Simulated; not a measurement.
Crystal: Rb2ReF6.

```
CELL_PARAMETERS angstrom
6.02289 0.00000 0.00000
-3.01145 5.21598 0.00000
0.00000 0.00000 4.70936
ATOMIC_POSITIONS crystal
Re 0.00000 0.00000 0.50000
Rb 0.66667 0.33333 0.20589
Rb 0.33333 0.66667 0.79411
F 0.68080 0.84040 0.27457
F 0.31920 0.15960 0.72543
F 0.15960 0.31920 0.27457
F 0.84040 0.68080 0.72543
F 0.15960 0.84040 0.27457
F 0.84040 0.15960 0.72543
```

The cell comes from a database or a generator and needn't be the stable form of this composition.

- Program: an electronic-structure code
- Task: single point
- Functional: PBE
- Potentials or basis: built-in PAW
- Cutoff: 420 eV (not typed: the program's choice for these potentials)
- k mesh: 5 × 5 × 6
- Occupations: fermi-dirac, width 0.05 eV
- Spin: no spin polarisation

On this cell: pressure 1.9 GPa; largest force 0.079 eV/Å; band gap on the k mesh none (metal or under the smearing width).

The same run follows on a disturbed copy (atoms moved at random, drawn with an rms of 0.05 Å):

```
Re Rb F
1.0
     6.02289    0.00000    0.00000
    -3.01145    5.21598    0.00000
     0.00000    0.00000    4.70936
Re Rb F
1 2 6
Direct
  0.99952 0.00790 0.50368
  0.66637 0.34155 0.21680
  0.32475 0.65730 0.79335
  0.68133 0.83837 0.28159
  0.32427 0.16145 0.73365
  0.15766 0.31255 0.27783
  0.83400 0.67021 0.71505
  0.14923 0.83910 0.26371
  0.84638 0.16338 0.72578
```

Task: What does the disturbed cell give?

Result: The energy (extrapolated to zero smearing) moves by +14.8 meV/atom; pressure 2.4 GPa; largest force 2.858 eV/Å; band gap on the k mesh none (metal or under the smearing width).

Forces in eV/Å, atoms in the order of the input:
```
Re   1.601 -2.358  0.212
Rb  -0.001 -0.071 -0.068
Rb   0.004  0.194  0.012
F   -0.268  0.113 -0.150
F   -0.419 -0.132 -0.353
F   -0.054  0.948 -0.477
F   -0.042  0.663 -0.082
F   -0.242  0.317  0.403
F   -0.579  0.326  0.503
```

Stress tensor (GPa, compression positive):
```
 2.16 -0.23 -0.53
-0.23  2.55 -0.58
-0.53 -0.58  2.62
```

Caveats: an odd number of electrons without spin polarisation forces a metal; a magnetic or distorted state may lie lower.

Run times: of two timed runs behind this (PBE single point; inputs of 9 atoms), the shorter needed 2.6 s of wall time and the longer 23 s, on 4 threads of Arm Neoverse V2. Launch command: `dft run input.yaml --threads 4 --pin off --max-ram 11264MiB --backend cpu --events-out ev --progress --plain --runs-dir out`. The hosts were shared, so the times are rough. The program was a development build.
